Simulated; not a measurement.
## Co: the effect of functional

The system is Co.

```
Co
1.0
     2.45541    0.00000    0.00000
    -1.22770    2.12645    0.00000
     0.00000    0.00000    3.99416
Co
2
Direct
  0.66667 0.33333 0.75000
  0.33333 0.66667 0.25000
```

The cell isn't the ideal one: volume scaled by 0.98.

Alike in all runs:

```yaml
Program: an electronic-structure code
Task: single point
Potentials_or_basis: all-electron LAPW, scalar-relativistic
Cutoff: 320 eV (chosen from the basis error)
Basis_error_allowed: 0.001 eV/atom
k_mesh: 12 × 12 × 7
Occupations: fermi-dirac, width 0.05 eV
Spin: collinear spin, ferromagnetic start
Starting_moments: "[2.0, 2.0] μB"
```

Task: One run gave: pressure -1.4 GPa; moment 3.15 μB. Which functional did it use?
A. PBEsol
B. LDA
C. r2SCAN

Result: A.

```csv
functional,pressure (GPa),moment (μB)
LDA,-10.7,3.04
PBEsol,-1.4,3.15
r2SCAN,5.1,3.53
```

Wall times with 2 atoms in the input: LDA single point, 19 s; PBEsol single point, 22 s; r2SCAN single point, 36 s. They ran on 2 threads of Arm Neoverse V1. Each time covers all that its run computed. The hosts were shared with other jobs. The program was a development build.
